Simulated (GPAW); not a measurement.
Runs of GPAW 26.7.0 on TePb. It takes space group Fm-3m (No. 225, cubic). The conventional cell has a = 6.462 Å, b = 6.462 Å, c = 6.462 Å, α = 90.00°, β = 90.00°, γ = 90.00°. Around Pb (site symmetry m-3m) lie 6 Te at 3.23 Å. Around Te (site symmetry m-3m) lie 6 Pb at 3.23 Å. 

```csv
level,potentials or basis,cell,smearing,optimizer,fmax,max steps,eigensolver,target pressure,pressure (GPa),relaxed volume (Å³/atom)
PBEsol+D4,"PAW data sets generated in the run's folder for this functional, pw",relaxed,fermi-dirac 0.05 eV,LBFGS,0.01 eV/Å,100,-,-,0.0,(a)
revPBE+D3(BJ),"the program's PAW data sets (release 1.2.1) made for this functional, pw",relaxed,fermi-dirac 0.05 eV,BFGS,0.01 eV/Å,40,-,-,0.0,33.13
BLYP+D3(BJ),"PAW data sets generated in the run's folder for this functional, pw",relaxed,fermi-dirac 0.05 eV,FIRE,0.02 eV/Å,100,davidson,-,0.1,33.89
RPBE+D4,"the program's PAW data sets (release 1.2.1) made for this functional, pw",relaxed to 2 GPa,fermi-dirac 0.05 eV,BFGS,0.02 eV/Å,60,-,2 GPa,2.0,-
LDA,"the program's PAW data sets (release 1.2.1) made for this functional, pw",relaxed to 1 GPa,gaussian 0.01 eV,BFGS,0.02 eV/Å,60,-,1 GPa,1.0,-
```

Alike in all rows: task relaxation of cell and atoms; no spin polarisation; k mesh 7 × 7 × 7; cutoff (eV) 600.

Task: Estimate the missing entries.

Result: (a) 32.37.

Caveats: the real-space grid changes only in steps as the cell moves.

Runs at the PBE level aren't shown here.

Wall time of the runs with 2 atoms in the input: revPBE+D3(BJ) cell relaxation, 55 s; BLYP+D3(BJ) cell relaxation, 66 s; LDA cell relaxation, 67 s; PBEsol+D4 cell relaxation, 2.2 min; RPBE+D4 cell relaxation, 2.2 min. They ran on one thread of Arm Neoverse V1. This isn't a like-for-like benchmark. The hosts were shared, so the times are rough.
